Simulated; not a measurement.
**TaC: energy and pressure over a range of volumes**

Aim: scale the cell of TaC up and down at fixed shape and fractional positions, and get the equilibrium volume and bulk modulus with LAPW, PAW and all-electron datasets made for the crystal.

Computed with an electronic-structure code (DFT LDA, scalar-relativistic, unless a step's input says otherwise).

**Experimental background.**

Rietveld refinement of X-ray data from a commercial powder gives $a = 4.4557 \pm 0.0001$ Å at room temperature [1]. A 150 nm sputtered (111) film on sapphire, annealed at 1600 °C, is slightly rhombohedral, with a cell angle of 89.7° [2]; this describes the supported film, not the bulk cubic phase.

Magnetic susceptibility places the superconducting transition at 10.3 K both in loose powder [1] and in a flux-grown single crystal [3]. An s-wave fit to the crystal's specific heat gives a lower 9.7 K [3]. A 3 nm epitaxial (111) film on 4H-SiC has its resistive transition at 9.1 K, which the source considers consistent with stoichiometric cubic TaC [4]. Carbon vacancies, common in this carbide, lower the transition temperature.

The normal-state electronic specific-heat coefficient is $3.1 \pm 0.8$ mJ mol$^{-1}$ K$^{-2}$ for pressed powder [1]. The crystal gives 2.21 mJ mol$^{-1}$ K$^{-2}$, from a fit that left the coefficient free in case part of the sample was not superconducting [3]. Electron-phonon coupling raises this coefficient above the bare band-structure value by a factor $1+\lambda$.

The coupling constant $\lambda$, derived from the McMillan formula with $\mu^* = 0.13$, is $0.65 \pm 0.03$ for the powder [1] and 0.986 for the crystal [3]. With nearly equal transition temperatures, the difference lies in the Debye temperatures used; the larger $\lambda$ rests on a resistive one that is unusually low for so stiff a carbide, and is therefore doubtful.

Sources

[1] "Superconductivity and topological aspects of the rock-salt carbides NbC and TaC" (2020, arXiv:2006.02321)
[2] "Designing low-cost TaC virtual substrates for $Al_xGa_{1-x}N$ epitaxy" (2022, arXiv:2208.11769)
[3] "Superconductivity in centrosymmetric topological superconductor candidate TaC" (2021, arXiv:2102.02003)
[4] "Bottom-up growth of monolayer honeycomb SiC" (2023, arXiv:2301.06498)

This is context; the session makes no direct comparison.

## 1. The starting structure

It takes space group Fm-3m (No. 225, cubic). The conventional cell has a = 4.454 Å, b = 4.454 Å, c = 4.454 Å, α = 90.00°, β = 90.00°, γ = 90.00°. Around Ta (site symmetry m-3m) lie 6 C at 2.23 Å. C (site symmetry m-3m) is surrounded by 6 Ta at 2.23 Å.

Coordinates:

```cif
data_structure
_symmetry_space_group_name_H-M 'Fm-3m'
_symmetry_Int_Tables_number 225
_cell_length_a 4.4540
_cell_length_b 4.4540
_cell_length_c 4.4540
_cell_angle_alpha 90.000
_cell_angle_beta 90.000
_cell_angle_gamma 90.000
_cell_volume 88.36
loop_
_atom_site_label
_atom_site_type_symbol
_atom_site_symmetry_multiplicity
_atom_site_Wyckoff_symbol
_atom_site_fract_x
_atom_site_fract_y
_atom_site_fract_z
_atom_site_occupancy
Ta1 Ta 4 a 0.00000 0.00000 0.00000 1
C1 C 4 b 0.50000 0.00000 0.00000 1
```

The file gives the conventional cell by its symmetry; the runs use the cell typed in the input.

Atoms are numbered in the order of the input: Ta1, C2.

## 2. Volume × 0.96, LAPW

Contents of input.yaml:

```yaml
crystal:
  lattice:
    - [0.0, 2.1969017158, 2.1969017158]
    - [2.1969017158, 0.0, 2.1969017158]
    - [2.1969017158, 2.1969017158, 0.0]
  atoms:
    - { symbol: Ta, position: [0.0, 0.0, 0.0] }
    - { symbol: C, position: [0.5, 0.5, 0.5] }
kpoints:
  mp_grid: { grid: [16, 16, 16] }
  band_path:
    path:
      - [0.0, 0.0, 0.0]
      - [0.5, 0.0, 0.5]
      - [0.625, 0.25, 0.625]
      - [0.375, 0.375, 0.75]
      - [0.0, 0.0, 0.0]
      - [0.5, 0.5, 0.5]
      - [0.5, 0.25, 0.75]
      - [0.5, 0.0, 0.5]
    npoints: 5
scf:
  occupations: { method: fermi_dirac, width: 0.05 }
hamiltonian:
  xc: lda
  pseudopotentials: { kind: all_electron, lapw: { basis_error: 0.001 } }
output:
  forces: true
  stress: true
  eigenvalues: true
```

Launch:

```console
$ dft run input.yaml --threads 1 --pin off --max-ram 3072MiB --backend cpu --events-out ev --progress --plain --runs-dir out
```

Log, shortened:

```text
LAPW: plane waves up to 9.438 Å⁻¹, error target 1.0e-3 eV per atom; small_component_spin mean_spin; C in spheres of 0.901 Å, 6 of its electrons in bands, Dirac shells []; Ta in spheres of 1.296 Å, 43 of its electrons in bands, Dirac shells []
[...]
Pseudopotentials: kind: all_electron
Pseudopotential: Ta, LAPW, valence charge 43, Koelling and Harmon's equation, gaussian nucleus
Pseudopotential: C, LAPW, valence charge 6, Koelling and Harmon's equation, gaussian nucleus
Functional definition: SPW92
[...]
Crystal: 2 atoms, lattice volume = 21.206 Å³
Basis set: ecut = 339.35398621172817 eV, 307 PW (Γ), exchange–correlation at level 2
Bands: 30, of which v1, the nominal top of the filled ones, is band 25 counted from 1 (24 counted from 0)
Symmetry: 48 space group operations
Space group: Fm-3m (ITA 225), of the structure as read, at distance tolerance 2.8e-5 Å
k-points: 145 of 4096
[...]
SCF iter   1: F=—  HF=-425352.086710 eV  |F-HF|=—  |Δ(HF+E_count)|=         —  Δρ=1.45e-1  dr2=5.62e0  ethr=1.15e-2  ⟨swp⟩=2.0  Hψ=26486  notcnv=0
[...]
the basis was enlarged: its passes take 121.9 KiB over the memory plan, 1 of 1 planned eigensolver slots
[...]
SCF iter  10: F=-425349.966368 eV  HF=-425349.966368 eV  |F-HF|=2.54e-8  |Δ(HF+E_count)|=   1.03e-7  Δρ=1.05e-5  dr2=2.48e-8  ethr=7.11e-10  ⟨swp⟩=2.8  Hψ=12992  notcnv=0
[...]
NSCF: frozen V_eff on 36 k-points
SCF converged after 10 iterations
Free energy (F): -425349.966368 eV
[...]
E sigma→0 (E₀):  -425349.964808 eV
Entropy (-TS):   -0.003119 eV (-1.560 meV/atom)
Fermi energy:    25.865031 eV
[...]
--- Forces (eV/Å), atoms counted from 1 ---
  atom   1  Ta    -0.00000000     0.00000000     0.00000000
  atom   2  C      0.00000000     0.00000000     0.00000000
[...]
--- Stress (GPa, compression-positive) ---
        4.691309       0.000000      -0.000000
        0.000000       4.691309       0.000000
       -0.000000       0.000000       4.691309
  P = ⅓ Tr σ = 4.6913 GPa (46.913 kbar)
--- Band table (eV; the first three rows and the last of 145) ---
[...]
```

Run time: 41 s. Hardware: 1 thread of Arm Neoverse V2, shared host; peak memory 0.54 GiB.

This run gives: pressure 4.69 GPa; no gap.

## 3. Volume × 0.96, PAW

Contents of input.yaml:

```yaml
crystal:
  lattice:
    - [0.0, 2.1969017158, 2.1969017158]
    - [2.1969017158, 0.0, 2.1969017158]
    - [2.1969017158, 2.1969017158, 0.0]
  atoms:
    - { symbol: Ta, position: [0.0, 0.0, 0.0] }
    - { symbol: C, position: [0.5, 0.5, 0.5] }
kpoints:
  mp_grid: { grid: [16, 16, 16] }
scf:
  occupations: { method: fermi_dirac, width: 0.05 }
hamiltonian:
  xc: lda
  pseudopotentials: { kind: paw }
output:
  forces: true
  stress: true
  eigenvalues: true
  efg: { contact_densities: true }
```

Launch:

```console
$ dft run input.yaml --threads 1 --pin off --max-ram 3072MiB --backend cpu --events-out ev --progress --plain --runs-dir out
```

Log, shortened:

```text
Ta: output.efg is read without spin–orbit coupling, which moves field gradients at and beside such atoms by some per cent and up to a factor of two; PAW files take it under magnetization.noncollinear and magnetization.spin_orbit
[...]
Pseudopotentials: kind: paw
Pseudopotential: Ta, paw, valence charge 13, recommended cutoff 420 eV (normal)
Pseudopotential: C, paw, valence charge 4, recommended cutoff 420 eV (normal)
Functional definition: SPW92
[...]
Crystal: 2 atoms, lattice volume = 21.206 Å³
Basis set: ecut = 420 eV, 411 PW (Γ)
Bands: 13, of which v1, the nominal top of the filled ones, is band 9 counted from 1 (8 counted from 0)
Symmetry: 48 space group operations
Space group: Fm-3m (ITA 225), of the structure as read, at distance tolerance 2.8e-5 Å
k-points: 145 of 4096
[...]
--- Forces (eV/Å), atoms counted from 1 ---
  atom   1  Ta    -0.00000000    -0.00000000    -0.00000000
  atom   2  C      0.00000000     0.00000000    -0.00000000
[...]
--- Stress (GPa, compression-positive) ---
        5.015364      -0.000000      -0.000000
       -0.000000       5.015364      -0.000000
        0.000000      -0.000000       5.015364
  P = ⅓ Tr σ = 5.0154 GPa (50.154 kbar)
--- PAW observables at the nuclei: V_zz in 10²¹ V/m², potentials from the cell's mean, atoms counted from 1 ---
  atom   1  Ta V_zz =    +0.000000   η = 0.0000   by run symmetry: forbidden
            electrostatic potential = -14501.948463 V   contact ρ = 8123658.247694 e/Å³
  atom   2  C  V_zz =    +0.000000   η = 0.0000   by run symmetry: forbidden
            electrostatic potential = -432.020432 V   contact ρ = 852.019660 e/Å³
--- Band table (eV; the first three rows and the last of 145) ---
  k-point 0: bands = ["-48.0123", "-14.2749", "-14.2749", "-14.2749", "5.6539", "19.1291", "19.1291", "19.1291", "20.1011", "20.1011", "20.1011", "21.2516", "21.2516"]
[...]
```

It took 3.9 s on 1 thread of Arm Neoverse V2, shared host; peak memory 0.36 GiB.

Read from it: pressure 5.02 GPa; no gap.

## 4. Volume × 0.96, crystal datasets

Edit input.yaml of step 3 so:

```diff
@@ -14,3 +14,3 @@
   xc: lda
-  pseudopotentials: { kind: paw }
+  pseudopotentials: { kind: all_electron, datasets: crystal }
 output:
```

Launch:

```console
$ dft run input.yaml --threads 1 --pin off --max-ram 3072MiB --backend cpu --events-out ev --progress --plain --runs-dir out
```

Log, shortened:

```text
[...]
band count auto-derived: 22 (N_el = 31.0; filled up to band 16; 20 by the electrons, moments and atoms)
Ta: output.efg is read without spin–orbit coupling, which moves field gradients at and beside such atoms by some per cent and up to a factor of two; PAW files take it under magnetization.noncollinear and magnetization.spin_orbit
[...]
Pseudopotentials: kind: all_electron
Pseudopotential: Ta, paw, valence charge 27, recommended cutoff 460 eV (normal), Koelling and Harmon's equation, gaussian nucleus
Pseudopotential: C, paw, valence charge 4, recommended cutoff 460 eV (normal), Koelling and Harmon's equation, gaussian nucleus
Functional definition: SPW92
[...]
Crystal: 2 atoms, lattice volume = 21.206 Å³
Basis set: ecut = 460 eV, 531 PW (Γ)
Bands: 22, of which v1, the nominal top of the filled ones, is band 16 counted from 1 (15 counted from 0)
Symmetry: 48 space group operations
[...]
  atom   1  Ta    -0.00000000     0.00000000     0.00000000
  atom   2  C      0.00000000    -0.00000000    -0.00000000
[...]
--- Stress (GPa, compression-positive) ---
        4.687579       0.000000       0.000000
       -0.000000       4.687579      -0.000000
       -0.000000       0.000000       4.687579
  P = ⅓ Tr σ = 4.6876 GPa (46.876 kbar)
--- PAW observables at the nuclei: V_zz in 10²¹ V/m², potentials from the cell's mean, atoms counted from 1 ---
  atom   1  Ta V_zz =    -0.000000   η = 0.0000   by run symmetry: forbidden
            electrostatic potential = -14495.759910 V   contact ρ = 8119525.973331 e/Å³
  atom   2  C  V_zz =    +0.000000   η = 0.0000   by run symmetry: forbidden
            electrostatic potential = -429.938255 V   contact ρ = 852.166222 e/Å³
--- Band table (eV; the first three rows and the last of 145) ---
  k-point 0: bands = ["-42.7067", "-8.9683", "-8.9683", "-8.9683", "5.5007", "5.5007", "5.5007", "5.5017", "5.5572", "5.5572", "5.5572", "10.9819", "24.4542", "24.4542", "24.4542", "25.4376", "25.4376", "25.4376", "26.5725", "26.5725"]
[...]
```

Wall time 30 s (1 thread of Arm Neoverse V2, shared host); peak memory 0.77 GiB.

In short: pressure 4.69 GPa; no gap.

## 5. Volume × 0.99, LAPW

Contents of input.yaml:

```yaml
crystal:
  lattice:
    - [0.0, 2.2195517838, 2.2195517838]
    - [2.2195517838, 0.0, 2.2195517838]
    - [2.2195517838, 2.2195517838, 0.0]
  atoms:
    - { symbol: Ta, position: [0.0, 0.0, 0.0] }
    - { symbol: C, position: [0.5, 0.5, 0.5] }
kpoints:
  mp_grid: { grid: [16, 16, 16] }
  band_path:
    path:
      - [0.0, 0.0, 0.0]
      - [0.5, 0.0, 0.5]
      - [0.625, 0.25, 0.625]
      - [0.375, 0.375, 0.75]
      - [0.0, 0.0, 0.0]
      - [0.5, 0.5, 0.5]
      - [0.5, 0.25, 0.75]
      - [0.5, 0.0, 0.5]
    npoints: 5
scf:
  occupations: { method: fermi_dirac, width: 0.05 }
hamiltonian:
  xc: lda
  pseudopotentials: { kind: all_electron, lapw: { basis_error: 0.001 } }
output:
  forces: true
  stress: true
  eigenvalues: true
```

Launch:

```console
$ dft run input.yaml --threads 1 --pin off --max-ram 3072MiB --backend cpu --events-out ev --progress --plain --runs-dir out
```

Log, shortened:

```text
LAPW: plane waves up to 9.330 Å⁻¹, error target 1.0e-3 eV per atom; small_component_spin mean_spin; C in spheres of 0.912 Å, 6 of its electrons in bands, Dirac shells []; Ta in spheres of 1.308 Å, 43 of its electrons in bands, Dirac shells []
[...]
Pseudopotentials: kind: all_electron
Pseudopotential: Ta, LAPW, valence charge 43, Koelling and Harmon's equation, gaussian nucleus
Pseudopotential: C, LAPW, valence charge 6, Koelling and Harmon's equation, gaussian nucleus
Functional definition: SPW92
[...]
Crystal: 2 atoms, lattice volume = 21.869 Å³
Basis set: ecut = 331.63371505452346 eV, 307 PW (Γ), exchange–correlation at level 2
Bands: 30, of which v1, the nominal top of the filled ones, is band 25 counted from 1 (24 counted from 0)
Symmetry: 48 space group operations
Space group: Fm-3m (ITA 225), of the structure as read, at distance tolerance 2.8e-5 Å
k-points: 145 of 4096
[...]
the basis was enlarged: its passes take 121.9 KiB over the memory plan, 1 of 1 planned eigensolver slots
[...]
SCF iter  10: F=-425349.962731 eV  HF=-425349.962731 eV  |F-HF|=2.74e-8  |Δ(HF+E_count)|=   9.98e-8  Δρ=1.07e-5  dr2=2.70e-8  ethr=8.60e-10  ⟨swp⟩=2.6  Hψ=12987  notcnv=0
[...]
NSCF: frozen V_eff on 36 k-points
SCF converged after 10 iterations
Free energy (F): -425349.962731 eV
[...]
E sigma→0 (E₀):  -425349.961124 eV
Entropy (-TS):   -0.003215 eV (-1.608 meV/atom)
Fermi energy:    25.029082 eV
[...]
--- Forces (eV/Å), atoms counted from 1 ---
  atom   1  Ta    -0.00000000     0.00000000     0.00000000
  atom   2  C      0.00000000     0.00000000     0.00000000
[...]
--- Stress (GPa, compression-positive) ---
       -6.151663       0.000000      -0.000000
        0.000000      -6.151663      -0.000000
       -0.000000      -0.000000      -6.151663
  P = ⅓ Tr σ = -6.1517 GPa (-61.517 kbar)
--- Band table (eV; the first three rows and the last of 145) ---
[...]
```

Wall time 41 s (1 thread of Arm Neoverse V2, shared host); peak memory 0.53 GiB.

This run gives: pressure -6.15 GPa; no gap.

## 6. Volume × 0.99, PAW

Contents of input.yaml:

```yaml
crystal:
  lattice:
    - [0.0, 2.2195517838, 2.2195517838]
    - [2.2195517838, 0.0, 2.2195517838]
    - [2.2195517838, 2.2195517838, 0.0]
  atoms:
    - { symbol: Ta, position: [0.0, 0.0, 0.0] }
    - { symbol: C, position: [0.5, 0.5, 0.5] }
kpoints:
  mp_grid: { grid: [16, 16, 16] }
scf:
  occupations: { method: fermi_dirac, width: 0.05 }
hamiltonian:
  xc: lda
  pseudopotentials: { kind: paw }
output:
  forces: true
  stress: true
  eigenvalues: true
  efg: { contact_densities: true }
  write_density: true
  write_potential: true
  elf: true
  volumetric_format: npy
```

Launch:

```console
$ dft run input.yaml --threads 1 --pin off --max-ram 3072MiB --backend cpu --events-out ev --progress --plain --runs-dir out
```

Log, shortened:

```text
Ta: output.efg is read without spin–orbit coupling, which moves field gradients at and beside such atoms by some per cent and up to a factor of two; PAW files take it under magnetization.noncollinear and magnetization.spin_orbit
[...]
Pseudopotentials: kind: paw
Pseudopotential: Ta, paw, valence charge 13, recommended cutoff 420 eV (normal)
Pseudopotential: C, paw, valence charge 4, recommended cutoff 420 eV (normal)
Functional definition: SPW92
[...]
Crystal: 2 atoms, lattice volume = 21.869 Å³
Basis set: ecut = 420 eV, 411 PW (Γ)
Bands: 13, of which v1, the nominal top of the filled ones, is band 9 counted from 1 (8 counted from 0)
Symmetry: 48 space group operations
Space group: Fm-3m (ITA 225), of the structure as read, at distance tolerance 2.8e-5 Å
k-points: 145 of 4096
[...]
--- Forces (eV/Å), atoms counted from 1 ---
  atom   1  Ta    -0.00000000     0.00000000     0.00000000
  atom   2  C      0.00000000    -0.00000000    -0.00000000
[...]
--- Stress (GPa, compression-positive) ---
       -5.956349      -0.000000       0.000000
        0.000000      -5.956349      -0.000000
       -0.000000      -0.000000      -5.956349
  P = ⅓ Tr σ = -5.9563 GPa (-59.563 kbar)
--- PAW observables at the nuclei: V_zz in 10²¹ V/m², potentials from the cell's mean, atoms counted from 1 ---
  atom   1  Ta V_zz =    +0.000000   η = 0.0000   by run symmetry: forbidden
            electrostatic potential = -14500.900121 V   contact ρ = 8123652.503868 e/Å³
  atom   2  C  V_zz =    -0.000000   η = 0.0000   by run symmetry: forbidden
            electrostatic potential = -431.067594 V   contact ρ = 851.988355 e/Å³
--- Band table (eV; the first three rows and the last of 145) ---
  k-point 0: bands = ["-48.7731", "-15.0405", "-15.0405", "-15.0405", "5.1873", "18.5095", "18.5095", "18.5095", "19.4418", "19.4418", "19.4418", "20.5376", "20.5376"]
[...]
```

Wall time 4.7 s (1 thread of Arm Neoverse V2, shared host); peak memory 0.37 GiB.

Result: pressure -5.96 GPa; no gap.

## 7. Volume × 0.99, crystal datasets

Edit input.yaml of step 6 so:

```diff
@@ -14,3 +14,3 @@
   xc: lda
-  pseudopotentials: { kind: paw }
+  pseudopotentials: { kind: all_electron, datasets: crystal }
 output:
@@ -20,5 +20 @@
   efg: { contact_densities: true }
-  write_density: true
-  write_potential: true
-  elf: true
-  volumetric_format: npy
```

Launch:

```console
$ dft run input.yaml --threads 1 --pin off --max-ram 3072MiB --backend cpu --events-out ev --progress --plain --runs-dir out
```

Log, shortened:

```text
[...]
band count auto-derived: 22 (N_el = 31.0; filled up to band 16; 20 by the electrons, moments and atoms)
Ta: output.efg is read without spin–orbit coupling, which moves field gradients at and beside such atoms by some per cent and up to a factor of two; PAW files take it under magnetization.noncollinear and magnetization.spin_orbit
[...]
Pseudopotentials: kind: all_electron
Pseudopotential: Ta, paw, valence charge 27, recommended cutoff 460 eV (normal), Koelling and Harmon's equation, gaussian nucleus
Pseudopotential: C, paw, valence charge 4, recommended cutoff 460 eV (normal), Koelling and Harmon's equation, gaussian nucleus
Functional definition: SPW92
[...]
Crystal: 2 atoms, lattice volume = 21.869 Å³
Basis set: ecut = 460 eV, 531 PW (Γ)
Bands: 22, of which v1, the nominal top of the filled ones, is band 16 counted from 1 (15 counted from 0)
Symmetry: 48 space group operations
[...]
  atom   1  Ta    -0.00000000     0.00000000    -0.00000000
  atom   2  C      0.00000000     0.00000000     0.00000000
[...]
--- Stress (GPa, compression-positive) ---
       -6.155122       0.000000      -0.000000
        0.000000      -6.155122       0.000000
       -0.000000       0.000000      -6.155122
  P = ⅓ Tr σ = -6.1551 GPa (-61.551 kbar)
--- PAW observables at the nuclei: V_zz in 10²¹ V/m², potentials from the cell's mean, atoms counted from 1 ---
  atom   1  Ta V_zz =    +0.000000   η = 0.0000   by run symmetry: forbidden
            electrostatic potential = -14494.796429 V   contact ρ = 8119520.178925 e/Å³
  atom   2  C  V_zz =    +0.000000   η = 0.0000   by run symmetry: forbidden
            electrostatic potential = -429.001912 V   contact ρ = 852.135313 e/Å³
--- Band table (eV; the first three rows and the last of 145) ---
  k-point 0: bands = ["-43.6173", "-9.8874", "-9.8874", "-9.8874", "4.5669", "4.5672", "4.5672", "4.5672", "4.6170", "4.6170", "4.6170", "10.3536", "23.6738", "23.6738", "23.6738", "24.6143", "24.6143", "24.6143", "25.6988", "25.6988"]
[...]
```

Wall time 26 s (1 thread of Arm Neoverse V2, shared host); peak memory 0.71 GiB.

Result: pressure -6.16 GPa; no gap.

## 8. Volume × 1.02, LAPW

Contents of input.yaml:

```yaml
crystal:
  lattice:
    - [0.0, 2.2417487742, 2.2417487742]
    - [2.2417487742, 0.0, 2.2417487742]
    - [2.2417487742, 2.2417487742, 0.0]
  atoms:
    - { symbol: Ta, position: [0.0, 0.0, 0.0] }
    - { symbol: C, position: [0.5, 0.5, 0.5] }
kpoints:
  mp_grid: { grid: [16, 16, 16] }
  band_path:
    path:
      - [0.0, 0.0, 0.0]
      - [0.5, 0.0, 0.5]
      - [0.625, 0.25, 0.625]
      - [0.375, 0.375, 0.75]
      - [0.0, 0.0, 0.0]
      - [0.5, 0.5, 0.5]
      - [0.5, 0.25, 0.75]
      - [0.5, 0.0, 0.5]
    npoints: 5
scf:
  occupations: { method: fermi_dirac, width: 0.05 }
hamiltonian:
  xc: lda
  pseudopotentials: { kind: all_electron, lapw: { basis_error: 0.001 } }
output:
  forces: true
  stress: true
  eigenvalues: true
```

Launch:

```console
$ dft run input.yaml --threads 1 --pin off --max-ram 3072MiB --backend cpu --events-out ev --progress --plain --runs-dir out
```

Log, shortened:

```text
LAPW: plane waves up to 9.226 Å⁻¹, error target 1.0e-3 eV per atom; small_component_spin mean_spin; C in spheres of 0.923 Å, 6 of its electrons in bands, Dirac shells []; Ta in spheres of 1.319 Å, 43 of its electrons in bands, Dirac shells []
[...]
Pseudopotentials: kind: all_electron
Pseudopotential: Ta, LAPW, valence charge 43, Koelling and Harmon's equation, gaussian nucleus
Pseudopotential: C, LAPW, valence charge 6, Koelling and Harmon's equation, gaussian nucleus
Functional definition: SPW92
[...]
Crystal: 2 atoms, lattice volume = 22.532 Å³
Basis set: ecut = 324.3257319324371 eV, 307 PW (Γ), exchange–correlation at level 2
Bands: 30, of which v1, the nominal top of the filled ones, is band 25 counted from 1 (24 counted from 0)
Symmetry: 48 space group operations
Space group: Fm-3m (ITA 225), of the structure as read, at distance tolerance 2.8e-5 Å
k-points: 145 of 4096
[...]
the basis was enlarged: its passes take 121.9 KiB over the memory plan, 1 of 1 planned eigensolver slots
[...]
SCF iter  10: F=-425349.917634 eV  HF=-425349.917634 eV  |F-HF|=3.41e-8  |Δ(HF+E_count)|=   1.02e-7  Δρ=1.13e-5  dr2=3.18e-8  ethr=9.54e-10  ⟨swp⟩=2.4  Hψ=13008  notcnv=0
[...]
NSCF: frozen V_eff on 36 k-points
SCF converged after 10 iterations
Free energy (F): -425349.917634 eV
[...]
E sigma→0 (E₀):  -425349.915966 eV
Entropy (-TS):   -0.003335 eV (-1.668 meV/atom)
Fermi energy:    24.237414 eV
[...]
--- Forces (eV/Å), atoms counted from 1 ---
  atom   1  Ta    -0.00000000     0.00000000    -0.00000000
  atom   2  C      0.00000000    -0.00000000     0.00000000
[...]
--- Stress (GPa, compression-positive) ---
      -15.400436       0.000000       0.000000
        0.000000     -15.400436      -0.000000
        0.000000      -0.000000     -15.400436
  P = ⅓ Tr σ = -15.4004 GPa (-154.004 kbar)
--- Band table (eV; the first three rows and the last of 145) ---
[...]
```

Wall time 41 s (1 thread of Arm Neoverse V2, shared host); peak memory 0.53 GiB.

In short: pressure -15.40 GPa; no gap.

(Part 1 of 2 ends here.)
